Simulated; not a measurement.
Level of theory: DFT PBE, scalar-relativistic, plane waves, PAW. All cells share a 420 eV cutoff and Γ-centred k meshes spaced at most about 0.3 Å⁻¹ (2π included). No spin polarisation.

Temperature and zero-point effects are left out.

Two relaxed structures of GeBr4:

A.

```yaml
crystal:
  lattice:
    - [12.17528, 0.00000, 0.00000]
    - [0.00000, 12.17528, 0.00000]
    - [0.00000, 0.00000, 12.17528]
  atoms:
    - { symbol: Ge, position: [0.86350, 0.63650, 0.36350] }
    - { symbol: Ge, position: [0.13650, 0.36350, 0.63650] }
    - { symbol: Ge, position: [0.36350, 0.86350, 0.63650] }
    - { symbol: Ge, position: [0.63650, 0.36350, 0.86350] }
    - { symbol: Ge, position: [0.63650, 0.13650, 0.36350] }
    - { symbol: Ge, position: [0.36350, 0.63650, 0.13650] }
    - { symbol: Ge, position: [0.13650, 0.13650, 0.13650] }
    - { symbol: Ge, position: [0.86350, 0.86350, 0.86350] }
    - { symbol: Br, position: [0.48257, 0.75459, 0.53686] }
    - { symbol: Br, position: [0.24541, 0.03686, 0.01743] }
    - { symbol: Br, position: [0.75459, 0.53686, 0.48257] }
    - { symbol: Br, position: [0.24541, 0.46314, 0.51743] }
    - { symbol: Br, position: [0.46314, 0.98257, 0.74541] }
    - { symbol: Br, position: [0.01743, 0.24541, 0.03686] }
    - { symbol: Br, position: [0.51743, 0.24541, 0.46314] }
    - { symbol: Br, position: [0.74541, 0.46314, 0.98257] }
    - { symbol: Br, position: [0.25426, 0.75426, 0.74574] }
    - { symbol: Br, position: [0.03686, 0.48257, 0.74541] }
    - { symbol: Br, position: [0.53686, 0.48257, 0.75459] }
    - { symbol: Br, position: [0.96314, 0.98257, 0.75459] }
    - { symbol: Br, position: [0.75426, 0.75426, 0.75426] }
    - { symbol: Br, position: [0.96314, 0.51743, 0.25459] }
    - { symbol: Br, position: [0.24574, 0.24574, 0.24574] }
    - { symbol: Br, position: [0.53686, 0.01743, 0.25459] }
    - { symbol: Br, position: [0.98257, 0.74541, 0.46314] }
    - { symbol: Br, position: [0.03686, 0.01743, 0.24541] }
    - { symbol: Br, position: [0.74574, 0.25426, 0.75426] }
    - { symbol: Br, position: [0.51743, 0.25459, 0.96314] }
    - { symbol: Br, position: [0.75426, 0.74574, 0.25426] }
    - { symbol: Br, position: [0.25459, 0.96314, 0.51743] }
    - { symbol: Br, position: [0.74541, 0.03686, 0.48257] }
    - { symbol: Br, position: [0.74574, 0.24574, 0.25426] }
    - { symbol: Br, position: [0.98257, 0.75459, 0.96314] }
    - { symbol: Br, position: [0.25459, 0.53686, 0.01743] }
    - { symbol: Br, position: [0.75459, 0.96314, 0.98257] }
    - { symbol: Br, position: [0.46314, 0.51743, 0.24541] }
    - { symbol: Br, position: [0.24574, 0.25426, 0.74574] }
    - { symbol: Br, position: [0.25426, 0.74574, 0.24574] }
    - { symbol: Br, position: [0.48257, 0.74541, 0.03686] }
    - { symbol: Br, position: [0.01743, 0.25459, 0.53686] }
```

B.

```yaml
crystal:
  lattice:
    - [11.22305, 0.00000, 0.00000]
    - [0.00000, 7.35961, 0.00000]
    - [-2.52963, 0.00000, 11.14095]
  atoms:
    - { symbol: Ge, position: [0.25166, 0.06473, 0.15221] }
    - { symbol: Ge, position: [0.25166, 0.43527, 0.65221] }
    - { symbol: Ge, position: [0.74834, 0.56473, 0.34779] }
    - { symbol: Ge, position: [0.74834, 0.93527, 0.84779] }
    - { symbol: Br, position: [0.41944, 0.06164, 0.31070] }
    - { symbol: Br, position: [0.41944, 0.43836, 0.81070] }
    - { symbol: Br, position: [0.70120, 0.08419, 0.00921] }
    - { symbol: Br, position: [0.58056, 0.56164, 0.18930] }
    - { symbol: Br, position: [0.80214, 0.63858, 0.89960] }
    - { symbol: Br, position: [0.58056, 0.93836, 0.68930] }
    - { symbol: Br, position: [0.09051, 0.58041, 0.70774] }
    - { symbol: Br, position: [0.19786, 0.13858, 0.60040] }
    - { symbol: Br, position: [0.70120, 0.41581, 0.50921] }
    - { symbol: Br, position: [0.19786, 0.36142, 0.10040] }
    - { symbol: Br, position: [0.80214, 0.86142, 0.39960] }
    - { symbol: Br, position: [0.90948, 0.41959, 0.29226] }
    - { symbol: Br, position: [0.09051, 0.91959, 0.20774] }
    - { symbol: Br, position: [0.90948, 0.08041, 0.79226] }
    - { symbol: Br, position: [0.29880, 0.91581, 0.99079] }
    - { symbol: Br, position: [0.29880, 0.58419, 0.49079] }
```

Question: Which is lower in energy, and by how much?

Answer: They are level within the accuracy (under 1 meV/atom apart). A has space group Pa-3 (No. 205), 45.1 Å³/atom and a gap of 2.95 eV on its mesh; B has space group P2_1/c (No. 14), 46.0 Å³/atom and a gap of 2.92 eV. In A, Ge has 4 Br at 2.30–2.31 Å; Br on a site of symmetry 1 is surrounded by 1 Ge at 2.31 Å; around Br on a site of symmetry 3 lies 1 Ge at 2.30 Å. In B, Ge is surrounded by 4 Br at 2.31 Å; Br on its first site is surrounded by 1 Ge at 2.31 Å; Br on its second site is surrounded by 1 Ge at 2.31 Å; 2 more sites not described. Origin: A and B, each reached from a Materials Project cell.

Weakly bound directions are ill-defined at this level, which has no dispersion term (Pa-3, P2_1/c), and this can change margins and order among such cells. Kohn–Sham gaps at this level usually fall short of measured ones.
